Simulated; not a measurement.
BaCd₂P₂: what changed settings do

The reference input for the program (plane-wave DFT with PAW):

```yaml
crystal:
  lattice:
    - [4.4372007001, 0.0, 0.0]
    - [-2.2186003501, 3.842728528, 0.0]
    - [0.0, 0.0, 7.61485279]
  atoms:
    - { symbol: Ba, position: [0.0, 0.0, 0.0] }
    - { symbol: Cd, position: [0.66666667, 0.33333333, 0.36968804] }
    - { symbol: Cd, position: [0.33333333, 0.66666667, 0.63031196] }
    - { symbol: P, position: [0.66666667, 0.33333333, 0.73157145] }
    - { symbol: P, position: [0.33333333, 0.66666667, 0.26842855] }
basis:
  ecutwfc: 420
kpoints:
  mp_grid: { grid: [6, 6, 2] }
hamiltonian:
  xc: pbe
scf:
  occupations: { method: gaussian, width: 0.1 }
output:
  forces: true
  stress: true
  eigenvalues: true
```

Command:

```bash
dft run input.yaml --threads 1 --pin off --max-ram 1331MiB --backend cpu --events-out ev --progress --plain --runs-dir out
```

The run converges in 7 SCF iterations on 14 irreducible k-points: pressure 0.27 GPa, largest force 0.159 eV/Å, gap on the sampled k-points 0.74 eV.

Settings here are deliberately varied, not converged. Each trial's input is given as a difference from the reference's; energies are extrapolated to zero smearing where there is one, and pressure is positive in compression. Charged cells sit in a uniform background, and their pressures hang on that convention.

**Question.** Trial 1:

```diff
 basis:
+  precision: f64
 kpoints:
-  mp_grid: { grid: [6, 6, 2] }
+  mp_grid: { kspacing: 1.5 }
 hamiltonian:
+  dispersion: d3bjatm
 scf:
-  occupations: { method: gaussian, width: 0.1 }
+  occupations: { method: fermi_dirac, width: "600 K" }
```

What happens?

**Answer.** The run converges in 8 SCF iterations on 2 irreducible k-points: pressure -1.50 GPa, largest force 0.859 eV/Å.

**Question.** Trial 2 (origin moved):

```diff
 crystal:
   atoms:
-    - { symbol: Ba, position: [0.0, 0.0, 0.0] }
-    - { symbol: Cd, position: [0.66666667, 0.33333333, 0.36968804] }
-    - { symbol: Cd, position: [0.33333333, 0.66666667, 0.63031196] }
-    - { symbol: P, position: [0.66666667, 0.33333333, 0.73157145] }
-    - { symbol: P, position: [0.33333333, 0.66666667, 0.26842855] }
+    - { symbol: Ba, position: [0.851, 0.788, 0.826] }
+    - { symbol: Cd, position: [1.5176666667, 1.1213333333, 1.19568804] }
+    - { symbol: Cd, position: [1.1843333333, 1.4546666667, 1.45631196] }
+    - { symbol: P, position: [1.5176666667, 1.1213333333, 1.55757145] }
+    - { symbol: P, position: [1.1843333333, 1.4546666667, 1.09442855] }
 hamiltonian:
+  dispersion: d3bjatm
```

What does the program give?

**Answer.** The run converges in 7 SCF iterations on 14 irreducible k-points: pressure -1.75 GPa, largest force 0.133 eV/Å, gap on the sampled k-points 0.74 eV.

**Question.** Trial 3:

```diff
 kpoints:
-  mp_grid: { grid: [6, 6, 2] }
+  mp_grid: { grid: [3, 3, 1] }
 hamiltonian:
+  dispersion: d3bj
 scf:
+  mixing: { algorithm: msr1 }
+  max_iter: 72
+accuracy: medium
```

How does this run end?

**Answer.** The run converges in 8 SCF iterations on 3 irreducible k-points: pressure -2.12 GPa, largest force 0.369 eV/Å, gap on the sampled k-points 0.74 eV.

**Question.** Trial 4:

```diff
 hamiltonian:
+  dispersion: d3bj
```

How does this run end?

**Answer.** The run converges in 7 SCF iterations on 14 irreducible k-points: pressure -1.99 GPa, largest force 0.134 eV/Å, gap on the sampled k-points 0.74 eV.

**Question.** Trial 5:

```diff
 basis:
-  ecutwfc: 420
+  ecutwfc: "32 Ry"
 scf:
+  n_extra_bands: 3
+  max_iter: 300
```

What does the program give?

**Answer.** The run converges in 7 SCF iterations on 14 irreducible k-points: energy 0.25 meV per atom below the reference, pressure 0.27 GPa, largest force 0.159 eV/Å, gap on the sampled k-points 0.74 eV.

**Question.** Trial 6:

```diff
+total_charge: -0.5
 basis:
-  ecutwfc: 420
+  ecutwfc: 260
```

What happens?

**Answer.** The run converges in 8 SCF iterations on 14 irreducible k-points: pressure -1.04 GPa (with the neutralising background of the charged cell), largest force 0.166 eV/Å, no gap. It warns that the cutoff lies under the recommended one, 420 eV for these potentials.

**Question.** Trial 7:

```diff
 basis:
-  ecutwfc: 420
+  ecutwfc: high
 kpoints:
-  mp_grid: { grid: [6, 6, 2] }
+  mp_grid: { kspacing: 1.4 }
 scf:
-  occupations: { method: gaussian, width: 0.1 }
+  occupations: { method: gaussian, width: 0.026 }
+  mixing: { beta: 0.091, preconditioner: none }
+  initial_density: { chi_scale: 0, normalization: atom }
+  max_iter: 83
```

How does this run end?

**Answer.** The program refuses the input:

```text
Error: YAML parse error: error: line 13 column 12: expected `<number> [<unit>]`, got `high`
```

Next try, with these keys changed back:

```diff
 basis:
-  ecutwfc: high
+  ecutwfc: 420
```

The run converges in 9 SCF iterations on 2 irreducible k-points: energy 213 meV per atom above the reference, pressure 0.52 GPa, largest force 0.885 eV/Å, gap on the sampled k-points 0.68 eV.

**Question.** Trial 8:

```diff
 hamiltonian:
-  xc: pbe
+  xc: revpbe
```

What happens?

**Answer.** The run converges in 7 SCF iterations on 14 irreducible k-points: pressure 1.68 GPa, largest force 0.199 eV/Å, gap on the sampled k-points 0.81 eV. Forces of revPBE on these PAW sets can be off by 10 %.

**Question.** Trial 9 (volume scaled):

```diff
 crystal:
   lattice:
-    - [4.4372007001, 0.0, 0.0]
-    - [-2.2186003501, 3.842728528, 0.0]
-    - [0.0, 0.0, 7.61485279]
+    - [4.5525038807, 0.0, 0.0]
+    - [-2.2762519404, 3.9425840115, 0.0]
+    - [0.0, 0.0, 7.812729065]
 kpoints:
-  mp_grid: { grid: [6, 6, 2] }
+  mp_grid: { kspacing: 0.58 }
 scf:
-  occupations: { method: gaussian, width: 0.1 }
+  occupations: { method: fixed }
+  max_iter: 300
 output:
+  populations: true
```

How does this run end?

**Answer.** The run converges in 7 SCF iterations on 6 irreducible k-points: energy 67.2 meV per atom above the reference, pressure -3.23 GPa, largest force 0.165 eV/Å, gap on the sampled k-points 0.48 eV.

**Question.** Trial 10:

```diff
 crystal:
+  symmetry: { tolerance: 0.01 }
 basis:
-  ecutwfc: 420
+  ecutwfc: 79.0
 kpoints:
-  mp_grid: { grid: [6, 6, 2] }
+  mp_grid: { grid: [3, 3, 1], shift: [0.5, 0.5, 0.5] }
 hamiltonian:
-  xc: pbe
+  xc: r2scan
 scf:
+  lower_state_search: "off"
+  n_extra_bands: 3
+  convergence: { dr2_threshold: "1e-3 eV" }
+  max_iter: 69
 output:
-  forces: true
+  forces: false
```

What happens?

**Answer.** The run converges in 8 SCF iterations on 4 irreducible k-points: pressure -40.41 GPa (unreliable at so low a cutoff). It warns that the cutoff lies under the recommended one, 500 eV for these potentials; that not every printed level is settled; that the SCF threshold is loose for the stress; that the mesh lowers the symmetry.

**Question.** Trial 11:

```diff
-basis:
-  ecutwfc: 420
+basis: {}
 kpoints:
-  mp_grid: { grid: [6, 6, 2] }
+  mp_grid: { kspacing: 0.87 }
 scf:
-  occupations: { method: gaussian, width: 0.1 }
+  occupations: { method: tetrahedron }
+  max_iter: 80
+  convergence: { dr2_threshold: "1e-8 eV" }
+magnetization:
+  spin_polarized: true
+  initial_magnetization: 0.0
```

What does the program give?

**Answer.** The run converges in 11 SCF iterations on 2 irreducible k-points: energy 213 meV per atom above the reference, pressure 0.52 GPa, largest force 0.885 eV/Å, gap on the sampled k-points 0.69 eV, cell moment 0.00 μB. It warns that the printed bands weren't solved further after the SCF; that no starting moments were given; that the state wasn't tested for a lower one; that the SCF threshold is loose for the stress; that forces and stress under tetrahedra may miss the energy's slope.

**Question.** Trial 12:

```diff
 kpoints:
-  mp_grid: { grid: [6, 6, 2] }
+  mp_grid: { grid: [6, 2, 2] }
 hamiltonian:
-  xc: pbe
+  xc: blyp
 scf:
-  occupations: { method: gaussian, width: 0.1 }
+  occupations: { method: tetrahedron, width: 0.05 }
+  max_iter: 83
 output:
-  forces: true
+  forces: false
```

What does the program give?

**Answer.** The run converges in 7 SCF iterations on 12 irreducible k-points: pressure 3.91 GPa, gap on the sampled k-points 0.60 eV. It warns that the printed bands weren't solved further after the SCF; that the smearing width isn't read; that the mesh lowers the symmetry; that forces and stress under tetrahedra may miss the energy's slope.

Wall times with 5 atoms in the input, where recorded: r2SCAN single point, 7 s; PBE single point (6 runs), 7.1 to 12 s each; PBE+D3(BJ) single point (2 runs), 4.5 to 13 s each; PBE+D3(BJ)+ATM single point (2 runs), 4.9 to 14 s each; revPBE single point, 12 s; BLYP single point, 14 s. They ran on one thread (processor not recorded). The times give a sense of scale, and aren't a controlled comparison. The program was a development build.
